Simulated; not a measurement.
SrPb$_{3}$: computed DOS

```yaml
crystal:
  lattice:
    - [4.95500, 0.00000, 0.00000]
    - [0.00000, 4.95500, 0.00000]
    - [0.00000, 0.00000, 5.02500]
  atoms:
    - { symbol: Sr, position: [0.00000, 0.00000, 0.00000] }
    - { symbol: Pb, position: [0.50000, 0.50000, 0.00000] }
    - { symbol: Pb, position: [0.00000, 0.50000, 0.50000] }
    - { symbol: Pb, position: [0.50000, 0.00000, 0.50000] }
```

The cell is COD entry 1523141, as deposited and not checked against the literature; nothing was relaxed. It is an old determination, and later ones may differ.

No spin–orbit coupling, which matters for the heavy atoms here.

Theory: DFT, PBE, all-electron LAPW, scalar-relativistic.

The runs use a Γ-centred 8×8×8 k mesh, Fermi–Dirac smearing of 0.05 eV, basis error target 1 meV/atom, no spin polarisation.

States per eV and cell, averaged over 0.4 eV, from -11.0 to 6.8 eV, with energies (bin centres) from the Fermi level; empty bins are left out. 

| E (eV) | total |
| --- | --- |
| -10.9 | 0.09 |
| -10.5 | 0.52 |
| -10.1 | 0.90 |
| -9.7 | 1.40 |
| -9.3 | 1.17 |
| -8.9 | 0.84 |
| -8.5 | 2.16 |
| -8.1 | 2.93 |
| -7.7 | 1.97 |
| -7.3 | 1.71 |
| -6.9 | 1.29 |
| -6.5 | 0.03 |
| -4.1 | 0.01 |
| -3.7 | 0.19 |
| -3.3 | 1.39 |
| -2.9 | 2.01 |
| -2.5 | 2.37 |
| -2.1 | 2.61 |
| -1.7 | 3.21 |
| -1.3 | 3.16 |
| -0.9 | 1.98 |
| -0.5 | 2.44 |
| -0.1 | 0.71 |
| 0.3 | 2.79 |
| 0.7 | 1.75 |
| 1.1 | 2.95 |
| 1.5 | 1.88 |
| 1.9 | 2.14 |
| 2.3 | 1.86 |
| 2.7 | 2.14 |
| 3.1 | 3.99 |
| 3.5 | 6.04 |
| 3.9 | 4.53 |
| 4.3 | 5.10 |
| 4.7 | 4.31 |
| 5.1 | 2.71 |
| 5.5 | 1.85 |
| 5.9 | 1.78 |
| 6.3 | 2.17 |
| 6.7 | 3.64 |

Timing: the run behind this (4 atoms in its input) needed 90 s on one thread (processor not recorded). The program was a development build.
